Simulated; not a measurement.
# InTe under changes of volume

One of the cells (29.259 Å³/atom); the others are scaled copies at fixed shape and fractional positions:

```
Te In
1.0
     3.88236    0.00000    0.00000
     0.00000    3.88236    0.00000
     0.00000    0.00000    3.88236
Te In
1 1
Direct
  0.50000 0.50000 0.50000
  0.00000 0.00000 0.00000
```

The cell comes from a database or a generator and needn't be the stable form of this composition.

```yaml
Program: an electronic-structure code
Functional: LDA
Potentials_or_basis: built-in PAW
Cutoff: "420 eV (not typed: the program's choice for these potentials)"
k_mesh: 7 × 7 × 7
Occupations: fermi-dirac, width 0.05 eV
Spin: no spin polarisation
```

```tsv
volume (Å³/atom)	energy over the lowest point (meV/atom)	pressure (GPa)
27.503	0.00	-1.8
28.088	7.64	-2.4
28.674	17.68	-3.1
29.259	30.29	-3.7
29.844	45.23	-4.3
30.429	62.15	-4.8
31.014	?	?
```

Problem. What does the run at 31.014 Å³/atom give?

Solution. Energy over the lowest point 80.75 meV/atom; pressure -5.3 GPa.

Worked out: A Birch-Murnaghan fit of order 3 (a polynomial in V^(-2/3)) to the other rows has no minimum within the range. It gives 81.17 meV/atom at 31.014 Å³/atom, against the run's 80.75, and -dE/dV = -5.5 GPa, against -5.3.

Energies are extrapolated to zero smearing.

Caveats: the PAW data sets come from PBE, with cores solved anew for the run's functional, which leaves a small shift of forces and pressure.

Run times: 7 timed runs behind this (LDA single point; inputs of 2 atoms) took 1.7 to 2.2 s of wall time each (median 1.9 s), on 2 threads of Intel Xeon at 2.5 GHz (Skylake/Cascade Lake). Launch command: `dft run input.yaml --threads 2 --pin off --max-ram 5632MiB --backend cpu --events-out ev --progress --plain --runs-dir out`. The hosts were shared, and the program was a development build.
